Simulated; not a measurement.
A crystal relaxed with r2SCAN in a plane-wave code has space group P6_3mc (No. 186) and a = 3.867 Å, c = 6.352 Å.

```csv
atom,site,x,y,z
Al,2b,0.3333,0.6667,0.0002
Xx,2b,0.3333,0.6667,0.3748
```

r2SCAN gives an indirect gap of 2.30 eV, from Γ to M; the least direct gap is 2.91 eV at Γ. With HSE06 the valence top lies at Γ and the conduction bottom at M, 2.67 eV higher; the smallest vertical gap, at Γ, is 3.23 eV. The PBE gap is indirect, 1.95 eV (Γ to M), below the direct gap of 2.41 eV at Γ. Meshes: r2SCAN 12×12×4, HSE06 6×6×4, PBE 12×12×4. r2SCAN's ε∞ is 7.3 along x and y, 7.6 along z.

Q: Which element is Xx?
A. P
B. As
C. Bi
D. N

A: A. Xx is P: AlP (P6_3mc) from a database of computed structures. Al is surrounded by 4 P at 2.37–2.38 Å; P is surrounded by 4 Al at 2.37–2.38 Å.

The values are computed, spin-unpolarised, and not measurements.

The meshes of the hybrids are coarse, so their gaps aren't converged to the digits shown.

Cost: 8 timed runs behind this (inputs of 4 atoms) took 2.2 to 49 s of wall time each (median 7.5 s), on 2 threads of AMD EPYC 9R45 (Zen 5). Among them: PBE band structure, 2.7 s; HSE06 single point, 49 s. This isn't a like-for-like benchmark. The hosts were shared, and the program was a development build.
